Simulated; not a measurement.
# SiP2 (Pa-3)

All numbers below come from an electronic-structure code, DFT PBE, scalar-relativistic, plane waves, PAW.

Cutoff 420 eV; k points 8×8×8 on the computed 12-atom cell (Γ-centred); Gaussian smearing, width 0.10 eV; no spin polarisation.

The structure is relaxed at this level of theory with its symmetry kept, and needn't be the ground state of this composition.

```cif
data_structure
_symmetry_space_group_name_H-M 'P 1'
_symmetry_Int_Tables_number 1
_cell_length_a 5.7432
_cell_length_b 5.7432
_cell_length_c 5.7432
_cell_angle_alpha 90.000
_cell_angle_beta 90.000
_cell_angle_gamma 90.000
_cell_volume 189.43
loop_
_atom_site_label
_atom_site_type_symbol
_atom_site_fract_x
_atom_site_fract_y
_atom_site_fract_z
_atom_site_occupancy
Si1 Si 0.00000 0.00000 0.00000 1
Si2 Si 0.50000 0.00000 0.50000 1
Si3 Si 0.50000 0.50000 0.00000 1
Si4 Si 0.00000 0.50000 0.50000 1
P1 P 0.39087 0.39087 0.39087 1
P2 P 0.10913 0.60913 0.89087 1
P3 P 0.89087 0.10913 0.60913 1
P4 P 0.60913 0.89087 0.10913 1
P5 P 0.60913 0.60913 0.60913 1
P6 P 0.89087 0.39087 0.10913 1
P7 P 0.10913 0.89087 0.39087 1
P8 P 0.39087 0.10913 0.89087 1
```

- Space group: Pa-3 (No. 205)
- Volume per atom: 106.5 bohr³
- Formation energy from the elements' standard states (uncorrected): -0.142 eV/atom
- Kohn–Sham band gap: none (metal)
- Density of states at the Fermi level: 1.6 states/eV per cell
- Orbital (Löwdin) character within 0.5 eV of the Fermi level: P 3p 73 %, Si 3s 12 %, unprojected 7 %

It was relaxed from a cell as deposited in COD. Löwdin shares on free-atom orbitals overweight diffuse shells.

Wall time of the runs with 12 atoms in the input, where recorded: PBE cell relaxation, 39 s; PBE single point, 44 s. They ran on one thread of Intel Xeon 6975P-C (Granite Rapids). Launch command: `dft run input.yaml --threads 1 --pin off --max-ram 2560MiB --backend cpu --events-out ev --progress --plain --runs-dir out`. Each time covers all that its run computed. The hosts were shared, and the program was a development build.
